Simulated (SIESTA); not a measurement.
# AgI under changes of volume

One of the cells (29.933 Å³/atom); the others are scaled copies at fixed shape and fractional positions:

```
CELL_PARAMETERS angstrom
0.00000 3.10493 3.10493
3.10493 0.00000 3.10493
3.10493 3.10493 0.00000
ATOMIC_POSITIONS crystal
I 0.50000 0.50000 0.50000
Ag 0.00000 0.00000 0.00000
```

Measurements of this composition are mostly on another form, of space group No. 229.

| Property | Result |
| --- | --- |
| Program | SIESTA 5.4.2 |
| Functional | PBE |
| Potentials or basis | PseudoDojo 0.4 standard (PBE files) |
| Basis | DZP (energy shift 0.003 Ry; two zetas on semicore shells) |
| Grid cutoff | 800 Ry |
| Energy shift | 0.003 Ry |
| k mesh | 8 × 8 × 8 |
| Occupations | fermi-dirac, width 0.05 eV |
| Spin | no spin polarisation |

```tsv
volume (Å³/atom)	energy over the lowest point (meV/atom)	pressure (GPa)	gap on the mesh (eV)
27.586	?	?	?
28.173	4.72	1.7	0.76
28.759	0.32	0.8	0.81
29.933	0.00	-0.7	0.93
30.520	3.68	-1.3	0.98
31.107	9.40	-1.8	1.02
```

What does the run at 27.586 Å³/atom give?

Energy over the lowest point 12.79 meV/atom; pressure 2.7 GPa; gap on the mesh 0.69 eV.

Worked out: A Birch-Murnaghan fit of order 3 (a polynomial in V^(-2/3)) to the other rows has its minimum at 29.36 Å³/atom with B0 = V·E''(V) = 36 GPa and B' = 4.2. It gives 12.45 meV/atom at 27.586 Å³/atom, against the run's 12.79, and -dE/dV = 2.6 GPa, against 2.7. A straight line through the other rows of the gap, of slope 2.7 eV per unit of ln V, extrapolates to 0.70 eV, against the run's 0.69.

Energies are extrapolated to zero smearing.

Caveats: short orbitals over semicore shells can move pressures by several GPa; spin-orbit coupling is left out, which moves the levels of the heavy elements; the basis of atomic orbitals isn't converged, which shifts pressures, moduli and gaps.

A mesh can miss the band edges.

Time and hardware: 6 timed runs behind this (PBE single point; inputs of 2 atoms) took 24 to 28 s of wall time each (median 27 s), on one thread of Arm Neoverse V1. Launch command of the longest: `siesta < AgI.fdf > AgI.out 2>&1`. The hosts were shared with other jobs, which can slow a run.
